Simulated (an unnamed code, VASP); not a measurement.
**Two plane-wave programs on YN**

File INCAR:

```
SYSTEM = YN
PREC = Accurate ; ENCUT = 520
EDIFF = 1E-6 ; ISMEAR = 0
SIGMA = 0.01 ; LREAL = .False.
LASPH = .True. ; NELM = 100
ALGO = Normal ; ISIF = 2
LWAVE = .False. ; LCHARG = .False.
GGA = PS ; NBANDS = 15
```

KPOINTS

```
regular mesh
0
Gamma
  6 6 6
  0 0 0
```

POSCAR

```
YN
1.0
    0.0000000000      2.6479930000      2.6479930000
    2.6479930000      0.0000000000      2.6479930000
    2.6479930000      2.6479930000      0.0000000000
Y N
1 1
Direct
    0.0000000000      0.0000000000      0.0000000000
    0.7500000000      0.7500000000      0.7500000000
```

Input for the unnamed code:

```yaml
crystal:
  lattice:
    - [0.0, 2.647993, 2.647993]
    - [2.647993, 0.0, 2.647993]
    - [2.647993, 2.647993, 0.0]
  atoms:
    - { symbol: "Y", position: [0.0, 0.0, 0.0] }
    - { symbol: "N", position: [0.75, 0.75, 0.75] }
basis:
  ecutwfc: 550.0
kpoints:
  mp_grid:
    grid: [6, 6, 6]
hamiltonian:
  xc: pbesol
scf:
  occupations:
    method: fixed
output:
  forces: true
  stress: true
```

The cell comes from a database or a generator and needn't be the stable form of this composition.

Alike in both runs: task single point; functional PBEsol; k mesh 6 × 6 × 6; no spin polarisation.

|  | VASP | unnamed code |
| --- | --- | --- |
| version | VASP 6.6.1 | unnamed code |
| potentials or method | VASP PAW PBE potentials, release 64 (Y_sv, N) | plane waves, PAW |
| plane-wave cutoff (eV) | 520 | 550 |
| occupations | gaussian, width 0.01 eV | fixed |
| valence electrons in the cell | 16 | 16 |

|  | VASP | unnamed code | unnamed code less VASP |
| --- | --- | --- | --- |
| pressure (GPa) | -4.5 | -4.4 | +0.12 |

Caveats: the PAW data sets were made with another functional, which shifts forces and pressure a little (VASP). A k mesh can miss the band edges.
